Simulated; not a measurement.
# AlIr: relaxation of cell and atoms with LDA

Crystal: AlIr.

```xyz
2
Lattice="2.9946 0.0000 0.0000 0.0000 2.9946 0.0000 0.0000 0.0000 2.9946" Properties=species:S:1:pos:R:3 pbc="T T T"
Ir    1.4973    1.4973    1.4973
Al    0.0000    0.0000    0.0000
```

The cell comes from a database or a generator and needn't be the stable form of this composition.

- Program: an electronic-structure code
- Task: relaxation of cell and atoms
- Functional: LDA
- Potentials or basis: built-in PAW
- Cutoff: 420 eV (not typed: the program's choice for these potentials)
- k mesh: 9 × 9 × 9
- Occupations: fermi-dirac, width 0.05 eV
- Spin: no spin polarisation

The relaxed volume is 13.08 Å³/atom, the relaxed cell is a = 2.969 Å, b = 2.969 Å, c = 2.969 Å, α = 90.00°, β = 90.00°, γ = 90.00° and the space group after relaxing (to 0.05 Å) is Pm-3m (No. 221). The energy gained by relaxing is 7.1 meV/atom, the ionic steps are 5 and the pressure after relaxing is 0.0 GPa. The band gap on the k mesh is none (metal or under the smearing width).

Step by step:
```tsv
step	energy change (eV)	largest force (eV/Å)	volume (Å³)
1	0.0000	0.0000	26.85
2	-0.0113	0.0000	25.84
3	-0.0144	0.0000	26.18
4	-0.0144	0.0000	26.16
5	-0.0141	0.0000	26.16
```

Final structure:
```xyz
2
Lattice="2.9686 0.0000 0.0000 0.0000 2.9686 0.0000 0.0000 0.0000 2.9686" Properties=species:S:1:pos:R:3 pbc="T T T"
Ir    1.4843    1.4843    1.4843
Al    0.0000    0.0000    0.0000
```

Levels at points of the mesh, in eV from the Fermi level:
```tsv
k point	band 8	band 9	band 10	band 11	band 12	band 13
(0.00, 0.00, 0.00)	-1.79	-1.79	-1.79	4.32	4.32	4.32
```

Run time: 3 s on 2 threads of AMD EPYC 7R13 Processor (Zen 3), with other jobs on the host, peak memory 0.34 GiB.

Caveat: the plane-wave basis is chosen anew once the cell has moved, so the energies of steps on either side of that aren't comparable; the PAW data sets come from PBE, with cores solved anew for the run's functional, which leaves a small shift of forces and pressure. Spin-orbit coupling is left out, which matters for the levels of Ir.
